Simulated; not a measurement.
Take a crystal in which Cl has been replaced by Br on all its sites, with the cell rescaled by a rough guess (in some cases also distorted within its space group) and nothing relaxed:

```
CELL_PARAMETERS angstrom
2.13638 1.23344 6.45240
-2.13638 1.23344 6.45240
0.00000 -2.46687 6.45240
ATOMIC_POSITIONS crystal
Cd 0.00000 0.00000 0.00000
Br 0.75000 0.75000 0.75000
Br 0.25000 0.25000 0.25000
```

Computed with DFT PBE, scalar-relativistic, plane waves, PAW.

Cutoff 420 eV; k points 9×9×9 on the computed 3-atom cell (Γ-centred); Gaussian smearing, width 0.02 eV; no spin polarisation.

**Question.** Will this cell want to expand or contract, and how hard?

**Answer.** The pressure is -3.3 GPa (positive in compression), so the cell would contract.

**Question.** Is it a metal on this mesh?

**Answer.** No: the gap is 2.18 eV, the least direct gap 2.22 eV.

**Question.** What is its energy against the elements in their standard states?

**Answer.** -0.827 eV/atom at this unrelaxed geometry, with the elements in the same functional.

An odd mesh misses points on the zone edge, so a gap read on it can be too wide. The cell holds layers, and where no dispersion correction was added their binding is poorly described.

Time and hardware: 3 timed runs behind this (inputs of 2 to 4 atoms) took 11 to 20 s of wall time each, on one thread (processor not recorded). Among them: PBE single point, 20 s. Launch command of the longest: `dft run input.yaml --threads 1 --pin off --max-ram 1331MiB --backend cpu --events-out ev --progress --plain --runs-dir out`. The program was a development build.
